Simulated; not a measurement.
**Calculated field gradients at the nuclei for Ti3PbO7**

The cell is a Materials Project structure (computed, not necessarily an observed phase), taken as it stands.

Space group P2_1/m (No. 11); a = 6.6095, b = 3.8152, c = 10.7613 Å, β = 98.14°.

```csv
site,Wyckoff,site symmetry,x,y,z
Ti1,2e,m,0.5510,0.7500,0.8986
Ti3,2e,m,0.6929,0.7500,0.5648
Ti5,2e,m,0.2532,0.7500,0.6554
Pb,2e,m,0.0046,0.7500,0.1503
O9,2e,m,0.4746,0.7500,0.0736
O11,2e,m,0.7442,0.7500,0.3827
O13,2e,m,0.3562,0.7500,0.4790
O15,2e,m,0.8327,0.7500,0.9441
O17,2e,m,0.9553,0.7500,0.6291
O19,2e,m,0.5654,0.7500,0.7142
O21,2e,m,0.2498,0.7500,0.8246
```

One atom of each set is listed.

Method: Kohn–Sham DFT, PBE, plane waves and PAW (field gradients read without the response of the frozen cores, which leaves them typically 4 to 6 % off), scalar-relativistic, 420 eV cutoff, Γ-centred 4×6×2 k-points, Fermi–Dirac smearing 0.02 eV.

Conventions: |V_zz| ≥ |V_yy| ≥ |V_xx|, η = (V_xx − V_yy)/V_zz, C_Q = eQV_zz/h.

49Ti: I = 7/2, Q = 247.0 mb; ¹⁷O: I = 5/2, Q = -25.58 mb. Quadrupole moments are those of Pyykkö's year-2017 table.

Q: Which values are expected at the nuclei?

A: 

```
site  atoms                                           first shell  V_xx, V_yy, V_zz (10²¹ V/m²)     η  C_Q (MHz)
 Ti1      2                                    6 O at 1.86–2.04 Å           -0.017, -3.49, 3.51  0.99       21.0
 Ti3      2                                    6 O at 1.77–2.29 Å             0.28, 1.63, -1.90  0.71      -11.4
 Ti5      2                                    6 O at 1.82–2.11 Å            -0.57, -2.15, 2.72  0.58       16.2
  Pb      2                                    5 O at 2.34–2.58 Å          -1.21, -12.52, 13.74  0.82          –
  O9      2              3 Ti at 1.94–2.02 Å; also 1 Pb at 3.33 Å             0.98, 2.05, -3.03  0.35       1.87
 O11      2              3 Ti at 1.95–2.03 Å; also 1 Pb at 3.23 Å             0.25, 2.49, -2.74  0.82       1.70
 O13      2                                   4 Ti at 1.98–2.29 Å            -0.97, -1.19, 2.17  0.10      -1.34
 O15      2                   1 Ti at 1.86 Å, 3 Pb at 2.34–2.48 Å            -0.47, -1.69, 2.16  0.56      -1.34
 O17      2  2 Ti at 1.77–1.95 Å, angle 166°; also 2 Pb at 3.03 Å            -0.20, -0.58, 0.78  0.49     -0.485
 O19      2                                   3 Ti at 1.92–2.07 Å            -0.46, -0.78, 1.24  0.25     -0.767
 O21      2  2 Ti at 1.82–2.04 Å, angle 104°; also 2 Pb at 2.58 Å             0.91, 1.26, -2.17  0.16       1.34
```

At O9 V_zz stands upright on the plane through its three neighbours (within 5°). At O17 V_zz points along the line of its two bonds (within 5°). At O19 V_zz points along its shortest bond, to Ti (within 11°).

Pb has no stable isotope with a ground-state quadrupole moment in the table, so no C_Q is given.

Spin–orbit coupling is left out, which by the program's warning shifts gradients at and beside heavy atoms such as Pb by some per cent, and by up to a factor of two. Where η is near 1 the sign of V_zz means little.

Hardware: 1 thread of Intel Xeon 6975P-C (Granite Rapids) (x86_64; 16 cores open to the job, memory cap 3.0 GiB, no GPU), a shared host with a load of 0.1 a core. Wall time 31 s, CPU time 31 s, peak memory 0.9 GiB.
